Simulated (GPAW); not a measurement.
# Pb (P6_3/mmc) in GPAW: a series of runs, part 2 of 2

GPAW 26.7.0. The steps go on from the part before.

## Step 3: Relaxation of cell and atoms, PBEsol

run.py

```python
from ase.filters import FrechetCellFilter
from ase.io import read, write
from ase.optimize import BFGS
from gpaw import GPAW, PW, setup_paths

setup_paths.insert(0, '.')

atoms = read('Pb.xyz')

calc = GPAW(mode=PW(600),
            xc='PBEsol',
            kpts={'size': (9, 9, 5), 'gamma': True},
            occupations={'name': 'fermi-dirac', 'width': 0.05},
            nbands=24,
            convergence={'density': 1e-05, 'forces': 0.0001},
            maxiter=150,
            txt='gpaw.txt')
atoms.calc = calc
opt = BFGS(FrechetCellFilter(atoms), trajectory='relax.traj', logfile='-')
done = opt.run(fmax=0.02, steps=60)
calc.write('gs.gpw')
write('result.traj', atoms)
print('Converged:', done)
print('Cell:', atoms.cell.cellpar().round(4))
print('Volume:', round(atoms.get_volume(), 4))
print(atoms.get_scaled_positions().round(5))
```

Pb.xyz

```xyz
2
Lattice="3.4800000000 0.0000000000 0.0000000000 -1.7400000000 3.0137684052 0.0000000000 0.0000000000 0.0000000000 5.5900000000" Properties=species:S:1:pos:R:3 pbc="T T T"
Pb     1.7400000002      1.0045894683      4.1925000000
Pb    -0.0000000002      2.0091789369      1.3975000000
```

Potentials or basis: PAW data sets generated in the run's folder for this functional, pw.

Run with:

```
$ gpaw-setup -f PBEsol Pb
$ OMP_NUM_THREADS=1 python run.py
```

gpaw.txt:

```text
__  _  _
 | _ |_)|_||  |
 |__||  | ||/\| - 26.7.0

Input parameters:
  mode=PW(ecut=600.0),
  convergence={'density': 1e-05, 'forces': 0.0001},
  kpts=MonkhorstPack(size=(9, 9, 5), gamma=True),
  maxiter=150,
  nbands=24,
  occupations=Occupations(name='fermi-dirac', width=0.05),
  xc=XC(name='PBEsol')

Diagonalizing LCAO Hamiltonian
Converting LCAO to pw mode

           Pb

        Pb

Atoms  # Å, Bohr magnetons
|   | symbol |         x |        y |        z |    initial magnetic moments |
|---|--------|-----------|----------|----------|-----------------------------|
| 0 |     Pb |  1.740000 | 1.004589 | 4.192500 | ( 0.0000,  0.0000,  0.0000) |
| 1 |     Pb | -0.000000 | 2.009179 | 1.397500 | ( 0.0000,  0.0000,  0.0000) |

Unit cell  # Å
| periodic |         x |        y |        z |  lengths |     angles |
|----------|-----------|----------|----------|----------|------------|
|      yes |  3.480000 | 0.000000 | 0.000000 | 3.480000 |  90.000000 |
|      yes | -1.740000 | 3.013768 | 0.000000 | 3.480000 |  90.000000 |
|      yes |  0.000000 | 0.000000 | 5.590000 | 5.590000 | 120.000000 |

Number of symmetries: 12
Symmetry operations  # r_c * U_cc + t_c -> r_c
|    | kind |            matrix            |
|----|------|------------------------------|
|  0 |  σ   |  1, 1, 0,  0,-1, 0,  0, 0, 1 |
|  1 |  S6  |  1, 1, 0, -1, 0, 0,  0, 0,-1 |
|  2 |  E   |  1, 0, 0,  0, 1, 0,  0, 0, 1 |
|  3 |  C2  |  1, 0, 0, -1,-1, 0,  0, 0,-1 |
|  4 |  C2  |  0, 1, 0,  1, 0, 0,  0, 0,-1 |
|  5 |  C3  |  0, 1, 0, -1,-1, 0,  0, 0, 1 |
|  6 |  S6  |  0,-1, 0,  1, 1, 0,  0, 0,-1 |
|  7 |  σ   |  0,-1, 0, -1, 0, 0,  0, 0, 1 |
|  8 |  σ   | -1, 0, 0,  1, 1, 0,  0, 0, 1 |
|  9 |  i   | -1, 0, 0,  0,-1, 0,  0, 0,-1 |
| 10 |  C3  | -1,-1, 0,  1, 0, 0,  0, 0, 1 |
| 11 |  C2  | -1,-1, 0,  0, 1, 0,  0, 0,-1 |
[... 169 lines left out ...]
Stress tensor  # eV/Ang^3
|         x |         y |         z |
|-----------|-----------|-----------|
|  0.003446 | -0.000000 |  0.000000 |
| -0.000000 |  0.003446 |  0.000000 |
|  0.000000 |  0.000000 | -0.020902 |

Forces  # eV/Ang
|        x |       y |        z |
|----------|---------|----------|
|  0.00000 | 0.00000 |  0.00001 |  # Pb   0
| -0.00000 | 0.00000 | -0.00001 |  # Pb   1

Interpolating wave functions to new cell

           Pb

        Pb

Atoms  # Å, Bohr magnetons
|   | symbol |         x |        y |        z |    initial magnetic moments |
|---|--------|-----------|----------|----------|-----------------------------|
| 0 |     Pb |  1.738745 | 1.003865 | 4.210889 | ( 0.0000,  0.0000,  0.0000) |
| 1 |     Pb | -0.000000 | 2.007730 | 1.403629 | ( 0.0000,  0.0000,  0.0000) |
[... 185 lines left out ...]
|         19 |        16.887 |     0.000 |
|         20 |        19.394 |     0.000 |
|        ... |               |           |
|         23 |        20.457 |     0.000 |

No gap
No difference between direct/indirect transitions

Stress tensor  # eV/Ang^3
|         x |        y |         z |
|-----------|----------|-----------|
|  0.004058 | 0.000000 |  0.000000 |
| -0.000000 | 0.004058 |  0.000000 |
|  0.000000 | 0.000000 | -0.018408 |

Forces  # eV/Ang
|        x |       y |        z |
|----------|---------|----------|
|  0.00000 | 0.00000 |  0.00002 |  # Pb   0
| -0.00000 | 0.00000 | -0.00002 |  # Pb   1

Interpolating wave functions to new cell

           Pb

        Pb

Atoms  # Å, Bohr magnetons
|   | symbol |         x |        y |        z |    initial magnetic moments |
|---|--------|-----------|----------|----------|-----------------------------|
| 0 |     Pb |  1.723664 | 0.995158 | 4.382637 | ( 0.0000,  0.0000,  0.0000) |
| 1 |     Pb | -0.000000 | 1.990316 | 1.460874 | ( 0.0000,  0.0000,  0.0000) |
[... 186 lines left out ...]
|         19 |        16.919 |     0.000 |
|         20 |        18.770 |     0.000 |
|        ... |               |           |
|         23 |        20.051 |     0.000 |

No gap
No difference between direct/indirect transitions

Stress tensor  # eV/Ang^3
|         x |        y |        z |
|-----------|----------|----------|
|  0.005077 | 0.000000 | 0.000000 |
|  0.000000 | 0.005077 | 0.000000 |
| -0.000000 | 0.000000 | 0.002712 |

Forces  # eV/Ang
|        x |        y |        z |
|----------|----------|----------|
|  0.00000 |  0.00000 | -0.00008 |  # Pb   0
| -0.00000 | -0.00000 |  0.00008 |  # Pb   1

Interpolating wave functions to new cell
[... 221 lines left out ...]
Atoms  # Å, Bohr magnetons
|   | symbol |         x |        y |        z |    initial magnetic moments |
|---|--------|-----------|----------|----------|-----------------------------|
| 0 |     Pb |  1.712556 | 0.988744 | 4.375444 | ( 0.0000,  0.0000,  0.0000) |
| 1 |     Pb | -0.000000 | 1.977489 | 1.458481 | ( 0.0000,  0.0000,  0.0000) |

Unit cell  # Å
| periodic |         x |         y |        z |  lengths |     angles |
|----------|-----------|-----------|----------|----------|------------|
|      yes |  3.425111 | -0.000000 | 0.000000 | 3.425111 |  90.000000 |
|      yes | -1.712556 |  2.966233 | 0.000000 | 3.425111 |  90.000000 |
|      yes |  0.000000 |  0.000000 | 5.833925 | 5.833925 | 120.000000 |

Number of symmetries: 12
Symmetry operations  # r_c * U_cc + t_c -> r_c
|    | kind |            matrix            |
|----|------|------------------------------|
|  0 |  σ   |  1, 1, 0,  0,-1, 0,  0, 0, 1 |
|  1 |  S6  |  1, 1, 0, -1, 0, 0,  0, 0,-1 |
|  2 |  E   |  1, 0, 0,  0, 1, 0,  0, 0, 1 |
|  3 |  C2  |  1, 0, 0, -1,-1, 0,  0, 0,-1 |
|  4 |  C2  |  0, 1, 0,  1, 0, 0,  0, 0,-1 |
|  5 |  C3  |  0, 1, 0, -1,-1, 0,  0, 0, 1 |
|  6 |  S6  |  0,-1, 0,  1, 1, 0,  0, 0,-1 |
|  7 |  σ   |  0,-1, 0, -1, 0, 0,  0, 0, 1 |
|  8 |  σ   | -1, 0, 0,  1, 1, 0,  0, 0, 1 |
|  9 |  i   | -1, 0, 0,  0,-1, 0,  0, 0,-1 |
| 10 |  C3  | -1,-1, 0,  1, 0, 0,  0, 0, 1 |
| 11 |  C2  | -1,-1, 0,  0, 1, 0,  0, 0,-1 |
[... 176 lines left out ...]
Forces  # eV/Ang
|        x |        y |        z |
|----------|----------|----------|
|  0.00000 |  0.00000 |  0.00001 |  # Pb   0
| -0.00000 | -0.00000 | -0.00001 |  # Pb   1

# Writing to gs.gpw (mode='')
```

It took 1.8 min on 1 thread of Intel Xeon 6975P-C (Granite Rapids), shared host; peak memory 0.29 GiB.

Results:

```
Free energy                            : -8.4801 eV
Relaxed volume                         : 29.64 Å³/atom
Relaxed cell                           : a = 3.425 Å, b = 3.425 Å, c = 5.834 Å, α = 90.00°, β = 90.00°, γ = 120.00°
Space group after relaxing (to 0.05 Å) : P6_3/mmc (No. 194)
Energy gained by relaxing              : 14.6 meV/atom
Ionic steps                            : 5
Pressure after relaxing                : 0.0 GPa
Band gap on the k mesh                 : none (metal or under the smearing width)
```

Stress tensor (GPa, compression positive):
```
-0.01  0.00  0.00
 0.00 -0.01  0.00
 0.00  0.00  0.07
```

The path:
| step | energy change (eV) | largest force (eV/Å) | pressure (GPa) | volume (Å³) |
| --- | --- | --- | --- | --- |
| 1 | 0.0000 | 0.0000 | 0.75 | 58.63 |
| 2 | -0.0056 | 0.0000 | 0.55 | 58.80 |
| 3 | -0.0272 | 0.0001 | -0.69 | 60.14 |
| 4 | -0.0279 | 0.0000 | -0.56 | 59.98 |
| 5 | -0.0293 | 0.0000 | 0.02 | 59.27 |

Final structure:
```
CELL_PARAMETERS angstrom
3.42511 0.00000 0.00000
-1.71256 2.96623 0.00000
0.00000 0.00000 5.83392
ATOMIC_POSITIONS crystal
Pb 0.66667 0.33333 0.75000
Pb 0.33333 0.66667 0.25000
```

Caveat: the real-space grid changes only in steps as the cell moves. Zero-point motion and thermal expansion aren't in these numbers.

## Step 4: Relaxation of cell and atoms, PBEsol, target pressure 2 GPa, at which the enthalpy is minimised

Changes to run.py since step 3:

```diff
@@ -3,2 +3,3 @@
 from ase.optimize import BFGS
+from ase.units import GPa
 from gpaw import GPAW, PW, setup_paths
@@ -7,3 +8,3 @@
 
-atoms = read('Pb.xyz')
+atoms = read('POSCAR')
 
@@ -18,3 +19,3 @@
 atoms.calc = calc
-opt = BFGS(FrechetCellFilter(atoms), trajectory='relax.traj', logfile='-')
+opt = BFGS(FrechetCellFilter(atoms, scalar_pressure=2 * GPa), trajectory='relax.traj', logfile='-')
 done = opt.run(fmax=0.02, steps=60)
```

POSCAR

```
Pb
1.0
    3.4800000000      0.0000000000      0.0000000000
   -1.7400000000      3.0137684052      0.0000000000
    0.0000000000      0.0000000000      5.5900000000
Pb
2
Direct
    0.6666666667      0.3333333333      0.7500000000
    0.3333333333      0.6666666667      0.2500000000
```

Run with:

```
$ gpaw-setup -f PBEsol Pb
$ OMP_NUM_THREADS=1 python run.py
```

It took 2.3 min on 1 thread of Intel Xeon 6975P-C (Granite Rapids), shared host; peak memory 0.33 GiB.

It converged, with:

| Property | Result |
| --- | --- |
| Free energy | -8.4670 eV |
| Relaxed volume | 28.57 Å³/atom |
| Relaxed cell | a = 3.384 Å, b = 3.384 Å, c = 5.760 Å, α = 90.00°, β = 90.00°, γ = 120.00° |
| Space group after relaxing (to 0.05 Å) | P6_3/mmc (No. 194) |
| Energy change on relaxing (the enthalpy is what falls) | -8.2 meV/atom |
| Ionic steps | 6 |
| Pressure after relaxing | 2.0 GPa |
| Band gap on the k mesh | none (metal or under the smearing width) |

Step by step:
| step | energy change (eV) | largest force (eV/Å) | pressure (GPa) | volume (Å³) |
| --- | --- | --- | --- | --- |
| 1 | 0.0000 | 0.0000 | 0.75 | 58.63 |
| 2 | -0.0037 | 0.0000 | 0.95 | 58.34 |
| 3 | 0.0150 | 0.0000 | 3.93 | 55.44 |
| 4 | -0.0076 | 0.0000 | 2.59 | 56.58 |
| 5 | -0.0096 | 0.0000 | 2.47 | 56.69 |
| 6 | -0.0165 | 0.0000 | 2.00 | 57.14 |

Final structure:
```
Pb
1.0
     3.38448    0.00000    0.00000
    -1.69224    2.93104    0.00000
     0.00000    0.00000    5.76019
Pb
2
Direct
  0.66667 0.33333 0.75000
  0.33333 0.66667 0.25000
```

Levels at points of the mesh, in eV from the Fermi level:
```
           k point  band 11  band 12  band 13  band 14  band 15  band 16  band 17  band 18
(0.00, 0.00, 0.00)   -11.99    -8.35    -4.47     6.52     6.52     7.28     8.29     8.29
```

Caveat: the real-space grid changes only in steps as the cell moves. The run has no spin-orbit coupling, so splittings on Pb are missing.

## Step 5: Single point, LDA

run.py

```python
from ase.dft.bandgap import bandgap
from ase.io import write
from ase.spacegroup import crystal
from ase.units import GPa
from gpaw import GPAW, PW

# Pb 2c
atoms = crystal(['Pb'],
                basis=[[0.6666666667, 0.3333333333, 0.75]],
                spacegroup=194, setting=1,  # P6_3/mmc
                cellpar=[3.48, 3.48, 5.59, 90.0, 90.0, 120.0],
                primitive_cell=True)

calc = GPAW(mode=PW(500),
            xc='LDA',
            kpts={'size': (7, 7, 4), 'gamma': True},
            occupations={'name': 'fermi-dirac', 'width': 0.05},
            nbands=24,
            maxiter=120,
            txt='gpaw.txt')
atoms.calc = calc
energy = atoms.get_potential_energy()
forces = atoms.get_forces()
stress = atoms.get_stress()
calc.write('gs.gpw')
write('result.traj', atoms)
print(f'Energy: {energy:.6f} eV')
print('Forces (eV/A):')
print(forces.round(4))
print('Stress (GPa):', (stress / GPa).round(3))
print('Fermi level:', round(calc.get_fermi_level(), 4), 'eV')
print(f'Gap: {bandgap(calc)[0]:.4f} eV, direct: {bandgap(calc, direct=True)[0]:.4f} eV')
```

Potentials or basis: the program's PAW data sets (release 1.2.1) made for this functional, pw.

Run with:

```
$ OMP_NUM_THREADS=1 python run.py
```

gpaw.txt:

```text
__  _  _
 | _ |_)|_||  |
 |__||  | ||/\| - 26.7.0

Input parameters:
  mode=PW(ecut=500.0),
  kpts=MonkhorstPack(size=(7, 7, 4), gamma=True),
  maxiter=120,
  nbands=24,
  occupations=Occupations(name='fermi-dirac', width=0.05),
  xc=XC(name='LDA')

Diagonalizing LCAO Hamiltonian
Converting LCAO to pw mode

           Pb

        Pb

Atoms  # Å, Bohr magnetons
|   | symbol |         x |        y |        z |    initial magnetic moments |
|---|--------|-----------|----------|----------|-----------------------------|
| 0 |     Pb |  1.740000 | 1.004589 | 4.192500 | ( 0.0000,  0.0000,  0.0000) |
| 1 |     Pb | -0.000000 | 2.009179 | 1.397500 | ( 0.0000,  0.0000,  0.0000) |

Unit cell  # Å
| periodic |         x |        y |        z |  lengths |     angles |
|----------|-----------|----------|----------|----------|------------|
|      yes |  3.480000 | 0.000000 | 0.000000 | 3.480000 |  90.000000 |
|      yes | -1.740000 | 3.013768 | 0.000000 | 3.480000 |  90.000000 |
|      yes |  0.000000 | 0.000000 | 5.590000 | 5.590000 | 120.000000 |

Number of symmetries: 12
Symmetry operations  # r_c * U_cc + t_c -> r_c
|    | kind |            matrix            |
|----|------|------------------------------|
|  0 |  σ   |  1, 1, 0,  0,-1, 0,  0, 0, 1 |
|  1 |  S6  |  1, 1, 0, -1, 0, 0,  0, 0,-1 |
|  2 |  E   |  1, 0, 0,  0, 1, 0,  0, 0, 1 |
|  3 |  C2  |  1, 0, 0, -1,-1, 0,  0, 0,-1 |
|  4 |  C2  |  0, 1, 0,  1, 0, 0,  0, 0,-1 |
|  5 |  C3  |  0, 1, 0, -1,-1, 0,  0, 0, 1 |
|  6 |  S6  |  0,-1, 0,  1, 1, 0,  0, 0,-1 |
|  7 |  σ   |  0,-1, 0, -1, 0, 0,  0, 0, 1 |
|  8 |  σ   | -1, 0, 0,  1, 1, 0,  0, 0, 1 |
|  9 |  i   | -1, 0, 0,  0,-1, 0,  0, 0,-1 |
| 10 |  C3  | -1,-1, 0,  1, 0, 0,  0, 0, 1 |
| 11 |  C2  | -1,-1, 0,  0, 1, 0,  0, 0,-1 |

BZ-sampling:
  Number of BZ points: 196
  Number of IBZ points: 28

  Monkhorst-Pack size: [7, 7, 4]
  Monkhorst-Pack shift: [0.0, 0.0, 0.125]

K-points  # in reciprocal-cell coordinates
|     |                                coordinates |     weight |
|-----|--------------------------------------------|------------|
|   0 | (  0.00000000,   0.00000000,   0.00000000) | 0.00510204 |
|   1 | (  0.00000000,   0.00000000,   0.25000000) | 0.01020408 |
|   2 | (  0.00000000,   0.00000000,   0.50000000) | 0.00510204 |
|   3 | (  0.14285714,   0.00000000,  -0.25000000) | 0.03061224 |
|   4 | (  0.14285714,   0.00000000,   0.00000000) | 0.03061224 |
|   5 | (  0.14285714,   0.00000000,   0.25000000) | 0.03061224 |
|   6 | (  0.14285714,   0.00000000,   0.50000000) | 0.03061224 |
|   7 | (  0.28571429,  -0.14285714,   0.00000000) | 0.03061224 |
|   8 | (  0.28571429,  -0.14285714,   0.25000000) | 0.06122449 |
|   9 | (  0.28571429,  -0.14285714,   0.50000000) | 0.03061224 |
| ... |                                            |            |
|  27 | (  0.42857143,   0.42857143,   0.50000000) | 0.03061224 |

Plane wave coefficients: 1514
Cutoff: 500.0 eV

Spin-components: 1 (collinear spins)
Bands:           24
Projectors:      12
Spin-degeneracy: 2
Datatype:        complex128

Parallelization:
  kpt:    1
  domain: 1
  band:   1

Density:
  Valence electrons: 28.0
  Components: 1
  Grid points: [18 18 30]
  Charge: 0.0  # |e|

Potential:
  Grid points: [18 18 30]

species:
  Pb:
    name:    Lead
    Z:       82.0
    valence: 14
    core:    68
    charge:  0.0  # [|e|]
    compensation charges:
      type: gauss
      rc: 0.38  # [Å]
      lmax: 2
    cutoffs:
      filter: 2.36  # [Å]
      core: 2.43  # [Å]
    projectors
    | kind |    occ | energy [eV] | rcut [Å] |
    |------|--------|-------------|----------|
    |   6s |  2.000 |     -12.249 |    1.259 |
    |   6p |  2.000 |      -3.713 |    1.275 |
    |   5d | 10.000 |     -21.326 |    1.217 |
    |    s |        |      14.962 |    1.259 |
    |    p |        |      23.498 |    1.275 |
    |    d |        |       5.885 |    1.217 |

    Using partial waves for Pb as LCAO basis

Reference energy: -1133941.867262  # eV

eigensolver:
  PPCG
  Converge bands: occupied
  niter=2

density mixing:
  MSR1-Mixer
  Pratt-step length: 0.05
  Maximum mixing coefficient: 0.75
  Old densities: 10
  SVD Regularization: 0.005
  Good broyden scale: 1.0
  Trust region scale: 1.0
  Backstep threshold: 4.0
  History deletion threshold: 6.0
  Fourier metric: weight=20.0, sigma=0.015

occupation numbers:
  Fermi-Dirac:
    width: 0.0500  # eV

poisson solver:
  ecut: 4000.0  # eV

xc functional:
  name: None

convergence criteria:
- Maximum [total energy] change in last 3 cyles: 0.0005 eV / valence electron
- Maximum integral of absolute [dens]ity change: 0.0001 electrons / valence electron
- Maximum integral of absolute [eigenst]ate change: 4e-08 eV^2 / valence electron
maximum number of iterations: 120

SCF iterations
|iter     | |      energy | eigst |  dens |
|---------|-|-------------|-------|-------|
|iter:   1| |   -9.060234 | -0.12 |       |
|iter:   2| |   -9.059113 | -2.19 | -1.77 |
|iter:   3| |   -9.023993 | -2.49 | -1.81 |
|iter:   4| |   -9.022938 | -3.57 | -2.33 |
|iter:   5| |   -9.022931c| -4.68 | -2.73 |
|iter:   6| |   -9.022937c| -6.09 | -3.86 |
|iter:   7| |   -9.022938c| -6.81 | -4.20c|
|iter:   8| |   -9.022938c| -7.36 | -4.54c|
|iter:   9| |   -9.022938c| -8.27c| -5.20c|

Converged in 9 steps
Energy contributions relative to reference atoms: (reference = -1133941.867262)

Energy contributions:
  Kinetic:          13.515081
  Coulomb:         -13.436340
  Zero:              0.012317
  External:          0.000000
  Xc:               -9.110434
  Entropy:          -0.007124
  Spinorbit:         0.000000
  ----------------------------
  Free energy:      -9.026500
  Extrapolated:     -9.022938

dipole moment: (0.000003, 0.000004, 0.000008)  # |e|*Ang

Fermi level: 7.761
Eigenvalues  # (at kpt = [0.000, 0.000, 0.000])
| band index |      eig [eV] | occ [0-2] |
|------------|---------------|-----------|
|          0 |        -9.387 |     2.000 |
|        ... |               |           |
|          5 |        -9.296 |     2.000 |
|          6 |        -9.255 |     2.000 |
|          7 |        -9.255 |     2.000 |
|          8 |        -9.056 |     2.000 |
|          9 |        -9.056 |     2.000 |
|         10 |        -4.328 |     2.000 |
[... 8 lines left out ...]
|         19 |        16.822 |     0.000 |
|         20 |        19.305 |     0.000 |
|        ... |               |           |
|         23 |        20.523 |     0.000 |

No gap
No difference between direct/indirect transitions

Forces  # eV/Ang
|       x |       y |        z |
|---------|---------|----------|
| 0.00000 | 0.00000 |  0.00004 |  # Pb   0
| 0.00000 | 0.00000 | -0.00004 |  # Pb   1

Stress tensor  # eV/Ang^3
|         x |         y |        z |
|-----------|-----------|----------|
|  0.007381 | -0.000000 | 0.000000 |
| -0.000000 |  0.007381 | 0.000000 |
|  0.000000 |  0.000000 | 0.013551 |

# Writing to gs.gpw (mode='')
```

stdout:

```text
Energy: -9.022938 eV
Forces (eV/A):
[[ 0.  0.  0.]
 [ 0.  0. -0.]]
Stress (GPa): [ 1.183  1.183  2.171  0.     0.    -0.   ]
Fermi level: 7.7611 eV
Gap: 0.0000 eV, direct: 0.0000 eV
```

Wall time 39 s (1 thread of AMD EPYC, shared host); peak memory 0.16 GiB.

Results:

```
Free energy            : -9.0265 eV
Pressure               : -1.5 GPa
Band gap on the k mesh : none (metal or under the smearing width)
```

Stress tensor (GPa, compression positive):
```
-1.18  0.00  0.00
 0.00 -1.18  0.00
 0.00  0.00 -2.17
```

Caveat: the cutoff is short for stress and forces, so pressures can be off by a GPa or more. The run has no spin-orbit coupling, so splittings on Pb are missing.

## Step 6: The runs side by side

| task | level | potentials or basis | cell | k mesh | cutoff (eV) | maxiter | optimizer | fmax | max steps | target pressure | gap on the mesh (eV) | pressure (GPa) |
| --- | --- | --- | --- | --- | --- | --- | --- | --- | --- | --- | --- | --- |
| relaxation of cell and atoms | PBEsol | PAW data sets generated in the run's folder for this functional, pw | relaxed to 10 GPa | 9 × 9 × 5 | 600 | 150 | BFGS | 0.02 eV/Å | 60 | 10 GPa | none | 10.0 |
| relaxation of cell and atoms | PBEsol | PAW data sets generated in the run's folder for this functional, pw | relaxed | 9 × 9 × 5 | 600 | 150 | BFGS | 0.02 eV/Å | 60 | - | none | 0.0 |
| relaxation of cell and atoms | PBEsol | PAW data sets generated in the run's folder for this functional, pw | relaxed to 2 GPa | 9 × 9 × 5 | 600 | 150 | BFGS | 0.02 eV/Å | 60 | 2 GPa | none | 2.0 |
| single point | LDA | the program's PAW data sets (release 1.2.1) made for this functional, pw | as given | 7 × 7 × 4 | 500 | 120 | - | - | - | - | none | -1.5 |

Alike in all rows: no spin polarisation; smearing fermi-dirac 0.05 eV.

Caveats: the real-space grid changes only in steps as the cell moves (some runs); the cutoff is short for stress and forces, so pressures can be off by a GPa or more (some runs).

Absolute energies hang on the potentials; compare differences alone.
